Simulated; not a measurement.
Crystal: NiSe (Sederholmite).

```
CELL_PARAMETERS angstrom
3.66130 0.00000 0.00000
-1.83065 3.17078 0.00000
0.00000 0.00000 5.35620
ATOMIC_POSITIONS crystal
Se 0.66667 0.33333 0.75000
Se 0.33333 0.66667 0.25000
Ni 0.00000 0.00000 0.50000
Ni 0.00000 0.00000 0.00000
```

```yaml
Program: an electronic-structure code
Task: relaxation of cell and atoms
Functional: revPBE
Potentials_or_basis: built-in PAW
Cutoff: "420 eV (not typed: the program's choice for these potentials)"
k_mesh: 8 × 8 × 5
Occupations: fermi-dirac, width 0.05 eV
Spin: collinear spin, ferromagnetic start
Starting_moments: "[0.0, 0.0, 1.0, 1.0] μB"
```

At the start: volume 15.55 Å³/atom.

Problem. Where does the relaxation end?

Solution. It ends after 4 steps and the volume is 15.83 Å³/atom (+1.8 %); space group P6_3/mmc (No. 194, to 0.05 Å); moment 0.00 μB per cell.

The path:
```csv
step,energy change (eV),largest force (eV/Å),volume (Å³)
1,0.0000,0.0000,62.18
2,-0.0156,0.0000,63.11
3,-0.0171,0.0000,63.31
4,-0.0173,0.0000,63.31
```

Final structure:
```cif
data_structure
_symmetry_space_group_name_H-M 'P 1'
_symmetry_Int_Tables_number 1
_cell_length_a 3.7195
_cell_length_b 3.7195
_cell_length_c 5.2843
_cell_angle_alpha 90.000
_cell_angle_beta 90.000
_cell_angle_gamma 120.000
_cell_volume 63.31
loop_
_atom_site_label
_atom_site_type_symbol
_atom_site_fract_x
_atom_site_fract_y
_atom_site_fract_z
_atom_site_occupancy
Se1 Se 0.66667 0.33333 0.75000 1
Se2 Se 0.33333 0.66667 0.25000 1
Ni1 Ni 0.00000 0.00000 0.50000 1
Ni2 Ni 0.00000 0.00000 0.00000 1
```

Caveat: the plane-wave basis is chosen anew once the cell has moved, so the energies of steps on either side of that aren't comparable; the PAW data sets come from PBE, with cores solved anew for the run's functional, which leaves a small shift of forces and pressure; the starting moments weren't kept.

Time and hardware: the revPBE cell relaxation behind this (4 atoms in its input) took 6.8 s on 2 threads of AMD EPYC 9R45 (Zen 5), with a peak memory of 0.49 GiB. Command: `dft run input.yaml --threads 2 --pin off --max-ram 5632MiB --backend cpu --events-out ev --progress --plain --runs-dir out`. The host was shared with other jobs. The program was a development build.
